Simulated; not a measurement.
Crystal: MnSe.

```
Se Mn
1.0
     0.00000    2.73429    2.73429
     2.73429    0.00000    2.73429
     2.73429    2.73429    0.00000
Se Mn
1 1
Direct
  0.50000 0.50000 0.50000
  0.00000 0.00000 0.00000
```

The cell is a database's computed one.

| Quantity | Value |
| --- | --- |
| Program | unnamed code |
| Task | relaxation of cell and atoms |
| Functional | BLYP |
| Dispersion | D4 |
| Potentials or basis | built-in PAW |
| Cutoff | 420 eV (not typed: the program's choice for these potentials) |
| k mesh | 8 × 8 × 8 |
| Occupations | fermi-dirac, width 0.05 eV |
| Spin | collinear spin, ferromagnetic start |
| Starting moments | [0.0, 4.0] μB |

At the start: volume 20.44 Å³/atom.

Problem. How do energy, volume and symmetry change on relaxing?

Solution. It ends after 4 steps and the volume is 18.85 Å³/atom (-7.8 %); space group Fm-3m (No. 225, to 0.05 Å); moment 4.53 μB per cell.

The path:
```tsv
step	energy change (eV)	largest force (eV/Å)	volume (Å³)
1	0.0000	0.0000	40.89
2	-0.0459	0.0000	37.37
3	-0.0463	0.0000	37.69
4	-0.0456	0.0000	37.69
```

Final structure:
```yaml
crystal:
  lattice:
    - [0.00000, 2.66119, 2.66119]
    - [2.66119, 0.00000, 2.66119]
    - [2.66119, 2.66119, 0.00000]
  atoms:
    - { symbol: Se, position: [0.50000, 0.50000, 0.50000] }
    - { symbol: Mn, position: [0.00000, 0.00000, 0.00000] }
```

Caveat: the plane-wave basis is chosen anew once the cell has moved, so the energies of steps on either side of that aren't comparable; a cell with one magnetic atom can't hold antiferromagnetic order, which such compounds often take; the PAW data sets come from PBE, with cores solved anew for the run's functional, which leaves a small shift of forces and pressure.

The BLYP+D4 cell relaxation behind this (2 atoms in its input) took 8 s of wall time on 2 threads of Intel Xeon Platinum 8259CL (Skylake/Cascade Lake), with a peak memory of 0.45 GiB. Command: `dft run input.yaml --threads 2 --pin off --max-ram 5632MiB --backend cpu --events-out ev --progress --plain --runs-dir out`. The host was shared, so the time is rough. The program was a development build.
